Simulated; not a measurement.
ZnSnO$_{3}$: Sr on a Sn site

These are results of DFT PBE, scalar-relativistic, plane waves, PAW, not measurements. Run with 420 eV cutoff, 2×2×2 k-mesh, shifted by half a step, Gaussian smearing of 0.01 eV, collinear spin in charge -1 alone.

Host crystal, relaxed:

```
Zn Sn O
1.0
     2.68581    1.55065    4.75938
    -2.68581    1.55065    4.75938
     0.00000   -3.10131    4.75938
Zn Sn O
2 2 6
Direct
  0.36636 0.36636 0.36636
  0.63364 0.63364 0.63364
  0.15017 0.15017 0.15017
  0.84983 0.84983 0.84983
  0.05055 0.44547 0.75978
  0.75978 0.05055 0.44547
  0.44547 0.75978 0.05055
  0.94945 0.55453 0.24022
  0.55453 0.24022 0.94945
  0.24022 0.94945 0.55453
```

Supercell of 40 atoms, rows in host cell vectors: 1 1 -1; -1 1 1; 1 -1 1. Atoms relax at the host's cell from a start displaced at random by 0.05 Å near the defect, so other minima may exist. The cell is small, so energies carry finite-size errors of tenths of an eV. The host's Kohn–Sham gap is 1.32 eV. Atoms are taken from and returned to the elements' standard states. Charged cells are corrected for image charges with the computed static dielectric tensor (mean 16.6) and aligned with the host's potential at far atoms (alignment terms reach 0.05 eV; the program doubts the alignment in some charges, where it is up to 0.05 eV). No band-filling term is added, and the Fermi level counts from the host's valence band top.

Defect: Sr on a Sn site set at (0.150, 0.150, 0.150) of the host cell. In charges 0, -1 some atom moved by up to 0.6 Å, so the relaxed defect can differ in kind from the start. Before relaxation its nearest neighbours are 3 O at 2.07 Å, 3 O at 2.14 Å.

```tsv
charge	E_f at the valence band top (eV)	over the neutral state (eV)	moment (μB)	largest move (Å)	atoms near the site
0	1.74	0.00	0.00	0.59	3 O at 2.31 Å, 3 O at 2.60 Å
-1	2.12	0.38	1.00	0.51	3 O at 2.31 Å, 3 O at 2.57 Å
-2	2.96	1.22	0.00	0.42	3 O at 2.30 Å, 3 O at 2.54 Å
```

Among the charges computed the stable one is 0 at the valence band top, changing to -1 at 0.38 eV, changing to -2 at 0.84 eV.

Time and hardware: 8 of the runs behind this needed 2.9 s to 2.8 min of wall time each (median 25 s), on 1 to 4 threads of Intel Xeon 6975P-C (Granite Rapids) or Intel Xeon Platinum 8488C (Sapphire Rapids), where recorded. Of these: PBE single point, 3.1 s on 4 threads; PBE relaxation (3 runs), 61 s to 2.8 min each on 4 threads. Launch command of the longest: `dft run input.yaml --threads 4 --pin off --max-ram 10240MiB --backend cpu --events-out ev --progress --plain --runs-dir out`. The times give a sense of scale, and aren't a controlled comparison. Some machines were shared, so the times are rough. The program was a development build.
